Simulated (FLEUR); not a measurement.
Runs of FLEUR MaX-R8.1 (later development tree) on BaBrF. It takes space group P4/nmm (No. 129, tetragonal). The conventional cell has a = 4.508 Å, b = 4.508 Å, c = 7.441 Å, α = 90.00°, β = 90.00°, γ = 90.00°. Around Ba (site symmetry 4mm) lie 4 F at 2.67 Å. Br (site symmetry 4mm) has 5 Ba at 3.40 to 3.41 Å and 4 F at 3.45 Å and 4 Br at 3.89 Å as nearest neighbours. F (site symmetry -4m2) has 4 Ba at 2.67 Å as nearest neighbours. 

| task | level | cell | muffin-tin radii | gap on the mesh (eV) | largest force (eV/Å) |
| --- | --- | --- | --- | --- | --- |
| single point | PBEsol | as given | Ba 2.52, Br 2.66, F 2.05 bohr | 4.72 | 0.07 |
| single point | PBEsol | atoms moved at random, drawn with an rms of 0.05 Å | Ba 2.52, Br 2.66, F 2.05 bohr | 4.69 | 0.26 |
| band structure | PBEsol | as given | Ba 2.57, Br 2.66, F 2.09 bohr | 4.72 | - |
| band structure | LDA | as given | Ba 2.57, Br 2.66, F 2.09 bohr | (a) | - |

Alike in all rows: potentials or basis all-electron, FLAPW; no spin polarisation; k mesh 6 × 6 × 4; smearing fermi-dirac 0.05 eV; kmax 4.1 1/bohr.

Question: Estimate the missing entries.

Answer: (a) 4.63.

Caveats: spin-orbit coupling is left out, which moves the levels of the heavy elements.

A k mesh can miss the band edges, and the runs leave out spin-orbit coupling on Ba, Br.

Wall time of the runs with 6 atoms in the input: PBEsol band structure, 3 min on 4 MPI ranks of Arm Neoverse V2; LDA band structure, 3.3 min on 4 MPI ranks of Arm Neoverse V2; PBEsol single point (2 runs), 4.1 to 30 min each on 4 MPI ranks of Arm Neoverse V1. This isn't a like-for-like benchmark. The hosts were shared with other jobs.
